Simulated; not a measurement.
# Orbital-resolved density of states of ZrB

```yaml
crystal:
  lattice:
    - [0.00000, 2.32500, 2.32500]
    - [2.32500, 0.00000, 2.32500]
    - [2.32500, 2.32500, 0.00000]
  atoms:
    - { symbol: Zr, position: [0.00000, 0.00000, 0.00000] }
    - { symbol: B, position: [0.50000, 0.50000, 0.50000] }
```

Atoms are numbered in the order listed.

The cell comes from COD entry 9008776, which wasn't checked; take it as a given geometry.

Spin polarisation is left out, and whether a magnetic state lies lower isn't shown here.

Computed with an electronic-structure code, DFT, PBE, all-electron LAPW, scalar-relativistic.

Sampling and basis: a Γ-centred 14×14×14 k mesh, Fermi–Dirac smearing of 0.05 eV, basis error target 0.5 meV/atom, no spin polarisation.

States per eV for one atom of each kind, in 0.4 eV bins named by their centres, from the Fermi level, projected on a minimal set of Löwdin-orthogonalised atomic shells; orbitals are real harmonics on the Cartesian axes, equal curves share a column, and empty bins are left out, as is all above 3.5 eV, near the top of the computed bands.

Zr1 4d:

```
# E all dz2=dx2-y2 dxz=dyz=dxy
-7.1 0.01 0.00 0.00
-6.7 0.01 0.01 0.00
-6.3 0.19 0.09 0.00
-5.9 0.32 0.15 0.00
-5.5 0.42 0.20 0.01
-5.1 0.37 0.17 0.01
-4.7 0.16 0.07 0.01
-4.3 0.05 0.02 0.01
-3.5 0.08 0.01 0.02
-3.1 0.18 0.02 0.05
-2.7 0.34 0.04 0.08
-2.3 0.39 0.06 0.09
-1.9 0.41 0.08 0.08
-1.5 0.37 0.06 0.08
-1.1 1.55 0.27 0.34
-0.7 1.78 0.34 0.37
-0.3 0.90 0.26 0.13
0.1 0.51 0.14 0.07
0.5 0.36 0.09 0.06
0.9 0.26 0.06 0.05
1.3 0.19 0.03 0.04
1.7 0.15 0.01 0.04
2.1 0.22 0.01 0.07
2.5 0.33 0.01 0.10
2.9 0.39 0.01 0.12
3.3 0.46 0.03 0.14
```

B2 2p:

```
# E all pz=px=py
-7.5 0.01 0.00
-7.1 0.01 0.00
-6.7 0.02 0.01
-6.3 0.03 0.01
-5.9 0.04 0.01
-5.5 0.05 0.02
-5.1 0.05 0.02
-4.7 0.04 0.01
-4.3 0.03 0.01
-3.5 0.07 0.02
-3.1 0.16 0.05
-2.7 0.32 0.11
-2.3 0.38 0.13
-1.9 0.45 0.15
-1.5 0.34 0.11
-1.1 1.16 0.39
-0.7 1.49 0.50
-0.3 0.75 0.25
0.1 0.41 0.14
0.5 0.30 0.10
0.9 0.24 0.08
1.3 0.19 0.06
1.7 0.13 0.04
2.1 0.15 0.05
2.5 0.24 0.08
2.9 0.26 0.09
3.3 0.21 0.07
```

Zr1 5s:

```
# E all
-8.3 0.01
-7.9 0.04
-7.5 0.06
-7.1 0.07
-6.7 0.09
-6.3 0.12
-5.9 0.12
-5.5 0.09
-5.1 0.06
-4.7 0.03
-4.3 0.01
-3.5 0.01
-3.1 0.02
-2.7 0.04
-2.3 0.04
-1.9 0.04
-1.5 0.02
-1.1 0.01
-0.7 0.02
```

B2 2s:

```
# E all
-7.9 0.02
-7.5 0.04
-7.1 0.06
-6.7 0.08
-6.3 0.24
-5.9 0.37
-5.5 0.49
-5.1 0.50
-4.7 0.28
-4.3 0.09
-3.5 0.05
-3.1 0.05
-2.7 0.05
-2.3 0.05
-1.9 0.04
-1.5 0.03
-1.1 0.08
-0.7 0.05
-0.3 0.02
0.1 0.01
0.5 0.01
0.9 0.01
2.5 0.01
2.9 0.01
3.3 0.02
```

Run time: the run behind this (2 atoms in its input) took 19 s of wall time on one thread (processor not recorded). The program was a development build.
